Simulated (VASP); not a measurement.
# Settings for BeTe: relaxation of the atoms

BeTe, P1 (no. 1), 8 atoms in the cell. PBE, relaxation of the atoms; PAW potentials Te, Be (PBE set). VASP 6.6.1.

Wanted: energy within 1 meV/atom; two shortest distances of each atom within 0.01 Å.

POSCAR:
```
BeTe
1.0
    5.5400000000      0.0000000000      0.0000000000
    0.0000000000      5.5400000000      0.0000000000
    0.0000000000      0.0000000000      5.5400000000
Te Be
4 4
Direct
    0.7580670000      0.7551940000      0.7511180000
    0.2374480000      0.2562410000      0.7525680000
    0.2470300000      0.7521870000      0.2515450000
    0.7574230000      0.2452750000      0.2538230000
   -0.0054650000     -0.0071180000     -0.0090440000
    0.5112340000      0.4954160000     -0.0066720000
    0.4939660000     -0.0082970000      0.4970870000
    0.0002980000      0.5111020000      0.5095750000
```

The series start from Force threshold EDIFFG (eV/Å): -0.02; Electronic threshold EDIFF (eV): 1e-6; Relaxation method: conjugate gradient, POTIM 0.5; Mixing and least electronic steps: default. Each series keeps the choices made before it, and each single choice may use up half of a tolerance.

## Force threshold EDIFFG (eV/Å)

| Force threshold EDIFFG (eV/Å) | Energy less reference (meV/atom) | Two shortest distances of each atom, largest deviation (Å) | SCF iterations | Time (s) |
|---|---|---|---|---|
| -0.1 | 0.7 | 0.005 | 33 | 7.2 |
| -0.05 | 0.0 | 0.003 | 52 | 12 |
| -0.03 | 0.0 | 0.001 | 56 | 12 |
| -0.02 | 0.0 | 0.001 | 56 | 15 |
| -0.01 | 0.0 | 0.000 | 59 | 13 |
| -0.005 | 0.0 | 0.000 | 59 | 13 |
| -0.002 (reference) | 0.0 | 0.000 | 63 | 14 |

Chosen: -0.05, the loosest value from which every tighter one stays within half of the tolerance.

## Electronic threshold EDIFF (eV)

| Electronic threshold EDIFF (eV) | Energy less reference (meV/atom) | Two shortest distances of each atom, largest deviation (Å) | SCF iterations | Time (s) |
|---|---|---|---|---|
| 0.001 | 0.0 | 0.001 | 29 | 8.2 |
| 0.0001 | 0.0 | 0.001 | 34 | 10 |
| 1e-5 | 0.0 | 0.000 | 41 | 11 |
| 1e-6 | 0.0 | 0.000 | 52 | 12 |
| 1e-7 (reference) | 0.0 | 0.000 | 63 | 14 |

Chosen: 0.001.

## Relaxation method

| Relaxation method | Energy less reference (meV/atom) | Two shortest distances of each atom, largest deviation (Å) | SCF iterations | Time (s) |
|---|---|---|---|---|
| conjugate gradient, POTIM 0.5 | 0.0 | 0.000 | 29 | 8.2 |
| conjugate gradient, POTIM 0.2 | 0.0 | 0.001 | 36 | 11 |
| conjugate gradient, POTIM 1.0 | 0.0 | 0.001 | 28 | 7.2 |
| quasi-Newton, POTIM 0.5 | 0.1 | 0.001 | 22 | 5.5 |
| quasi-Newton, POTIM 0.3, 10 steps kept | 0.0 | 0.001 | 24 | 6.5 |
| quasi-Newton, POTIM 0.5, at least 5 electronic steps | 0.1 | 0.001 | 35 | 8.2 |
| damped dynamics, POTIM 0.2, SMASS 0.4 | 0.0 | 0.002 | 44 | 12 |
| damped dynamics, POTIM 0.4, SMASS 0.8 | 0.0 | 0.002 | 29 | 7.4 |
| velocity quench, POTIM 0.1 | 0.1 | 0.002 | 27 | 8.3 |

Chosen: quasi-Newton, POTIM 0.5, the fastest of those that stay within half of the tolerance.

## Mixing and least electronic steps

| Mixing and least electronic steps | Energy less reference (meV/atom) | Two shortest distances of each atom, largest deviation (Å) | SCF iterations | Time (s) |
|---|---|---|---|---|
| default | 0.0 | 0.000 | 22 | 5.5 |
| MAXMIX 40 | 0.0 | 0.000 | 23 | 6.9 |
| NELMIN 4 | 0.0 | 0.000 | 30 | 6.8 |
| NELMIN 4, MAXMIX 40 | 0.0 | 0.000 | 30 | 7.7 |
| ALGO Fast | 0.1 | 0.001 | 23 | 6.2 |

Chosen: default; no other choice that stays within half of the tolerance saves 30 % of the time.

## All choices together

| Input | Energy less reference (meV/atom) | Two shortest distances of each atom, largest deviation (Å) | Time (s) |
|---|---|---|---|
| program defaults (naive) | 0.0 | 0.001 | 11 |
| chosen settings | 0.1 | 0.003 | 5.5 |
| reference settings throughout | 0.0 | 0.000 | 17 |

The tolerance is met.

## The input

INCAR:
```
  PREC = Normal
  ENCUT = 300
  EDIFF = 0.001
  ISMEAR = 0
  SIGMA = 0.05
  LREAL = False
  LASPH = True
  NELM = 100
  ALGO = Normal
  LWAVE = False
  LCHARG = False
  IBRION = 1
  NSW = 150
  ISIF = 2
  EDIFFG = -0.05
  POTIM = 0.5
  KPAR = 4
```

KPOINTS:
```
k-points
0
Gamma
  3 3 3
```

Commands:
```
cat potpaw_PBE.64/Te/POTCAR potpaw_PBE.64/Be/POTCAR > POTCAR
mpirun -np 4 vasp_std > vasp.out
```

The naive input happens to agree within the tolerance here, in 11 s.

Limits: the start was distorted on purpose (atoms moved at random), so the space group given is the start's and not the crystal's.

The chosen input took VASP 6.6.1 5.5 s on 4 cores (Intel Xeon 6975P-C (Granite Rapids)), a shared host.

## An input that fails: ionic step far too long

VASP's message: internal error in: us.F  at line: 1398 internal ERROR SETYLM_AUG: -14 26 1186 34 -15 25 25 If you are not a developer, you should not encounter this problem. Please submit a bug report.

Changes against the starting input:
```
- NELM = 100
- IBRION = 2
- NSW = 150
- POTIM = 0.5
+ NELM = 60
+ IBRION = 3
+ NSW = 30
+ POTIM = 5.0
+ SMASS = 0.4
```
